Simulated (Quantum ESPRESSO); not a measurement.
A run of Quantum ESPRESSO 7.5 is set up as follows.

The input pw.in:

```
&CONTROL
  calculation = 'scf'
  prefix = 'pwscf'
  outdir = './tmp'
  pseudo_dir = './pseudo'
  tprnfor = .true.
  tstress = .true.
  disk_io = 'nowf'
/
&SYSTEM
  ibrav = 0
  nat = 4
  ntyp = 2
  ecutwfc = 36
  ecutrho = 216
  nbnd = 22
  occupations = 'smearing'
  smearing = 'fd'
  degauss = 0.00367493
  vdw_corr = 'grimme-d3'
  dftd3_version = 5
/
&ELECTRONS
  conv_thr = 8d-10
  electron_maxstep = 120
  mixing_beta = 0.5
/
ATOMIC_SPECIES
Hf   178.4900 Hf.GGA_PBE-JTH.UPF
B     10.8100 B.GGA_PBE-JTH.UPF
CELL_PARAMETERS angstrom
   0.0000000000   -2.3100000000   -2.3100000000
  -2.3100000000    0.0000000000   -2.3100000000
   2.3100000000    2.3100000000   -4.6200000000
ATOMIC_POSITIONS crystal
Hf     0.8538093400    0.6632649900    0.6869591400
Hf     0.1461906600    0.3367350100    0.3130408600
B      0.3814757100    0.5393507700    0.4673445000
B      0.1185242900    0.9606492300    0.0326555000
K_POINTS automatic
10 10 5 0 0 0
```

Potentials or basis: JTH 2.0 PBE.

The run is started by

```console
$ OMP_NUM_THREADS=1 pw.x -in pw.in > pw.out
```

(1) What does it give for the largest force?

(2) Predict the band gap on the k mesh.

## Answers

(1) 15.183 eV/Å.

(2) none (metal or under the smearing width).

Caveat: forces of over 1 eV/Å show positions far from the minimum, so gaps and moduli don't describe the material at rest.

Timing: the Quantum ESPRESSO run behind this (4 atoms in its input) took 2.7 min of wall time on one thread of Intel Xeon Platinum 8488C (Sapphire Rapids). The host was shared with other jobs.
